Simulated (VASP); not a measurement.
SiO2 (Quartz):

```
CELL_PARAMETERS angstrom
4.91580 0.00000 0.00000
-2.45790 4.25721 0.00000
0.00000 0.00000 5.40910
ATOMIC_POSITIONS crystal
Si 0.53030 0.00000 0.33333
Si 0.00000 0.53030 0.66667
Si 0.46970 0.46970 0.00000
O 0.14620 0.41420 0.88100
O 0.58580 0.73200 0.21433
O 0.26800 0.85380 0.54767
O 0.41420 0.14620 0.11900
O 0.73200 0.58580 0.78567
O 0.85380 0.26800 0.45233
```

```yaml
Program: VASP 6.6.1
Task: relaxation of cell and atoms
Functional: PBE
Dispersion: D3(BJ)
Potentials_or_basis: VASP PAW PBE potentials, release 64 (Si, O)
Cutoff: 600 eV
k_mesh: 6 × 6 × 5
Occupations: gaussian, width 0.03 eV
Spin: no spin polarisation
```

At the start: pressure 5.0 GPa; volume 12.58 Å³/atom.

Task: Where does the relaxation end?

Result: Over 24 steps the energy falls by 6.2 meV/atom; space group P3_121 (No. 152, to 0.05 Å).

Step by step:
| step | energy change (eV) | largest force (eV/Å) | pressure (GPa) | volume (Å³) |
| --- | --- | --- | --- | --- |
| 1 | 0.0000 | 0.3867 | 4.96 | 113.20 |
| 2 | 0.0502 | 0.3890 | -6.75 | 119.70 |
| 3 | -0.0480 | 0.0546 | -0.21 | 115.81 |
| 4 | -0.0480 | 0.0609 | -0.11 | 115.76 |
| 5 | -0.0490 | 0.0478 | -0.07 | 115.60 |
| 6 | -0.0503 | 0.0370 | 0.02 | 115.13 |
| 7 | -0.0503 | 0.0416 | 0.04 | 115.06 |
| 8 | -0.0509 | 0.0738 | -0.12 | 114.99 |
| 9 | -0.0510 | 0.0948 | -0.19 | 114.97 |
| 10 | -0.0511 | 0.0908 | -0.20 | 114.95 |
| 11 | -0.0516 | 0.0792 | -0.23 | 114.88 |
| 12 | -0.0524 | 0.0584 | -0.29 | 114.74 |
| 13 | -0.0534 | 0.0392 | -0.42 | 114.47 |
| 14 | -0.0531 | 0.1097 | -0.69 | 113.92 |
| 15 | -0.0536 | 0.0596 | -0.53 | 114.24 |
| 16 | -0.0544 | 0.0431 | -0.19 | 113.87 |
| 17 | -0.0546 | 0.0379 | 0.10 | 113.55 |
| 18 | -0.0549 | 0.0348 | 0.07 | 113.51 |
| 19 | -0.0554 | 0.0251 | 0.01 | 113.38 |
| 20 | -0.0552 | 0.0446 | -0.14 | 113.13 |
| 21 | -0.0555 | 0.0184 | -0.05 | 113.28 |
| 22 | -0.0555 | 0.0546 | 0.04 | 113.19 |
| 23 | -0.0556 | 0.0148 | -0.01 | 113.24 |
| 24 | -0.0556 | 0.0094 | 0.04 | 113.20 |

Final structure:
```
CELL_PARAMETERS angstrom
4.90839 0.00000 0.00000
-2.45420 4.25079 0.00000
0.00000 0.00000 5.42545
ATOMIC_POSITIONS crystal
Si 0.53438 0.00000 0.33333
Si 0.00000 0.53438 0.66667
Si 0.46562 0.46562 0.00000
O 0.13544 0.41013 0.88711
O 0.58987 0.72531 0.22045
O 0.27469 0.86456 0.55378
O 0.41013 0.13544 0.11289
O 0.72531 0.58987 0.77955
O 0.86456 0.27469 0.44622
```

Run time: the PBE+D3(BJ) cell relaxation behind this (9 atoms in its input) took 5.8 min (wall time) on 4 MPI ranks of Intel Xeon Platinum 8259CL (Skylake/Cascade Lake). Launch command: `mpirun -np 4 vasp_std > vasp.out`. The host was shared with other jobs, which can slow a run.
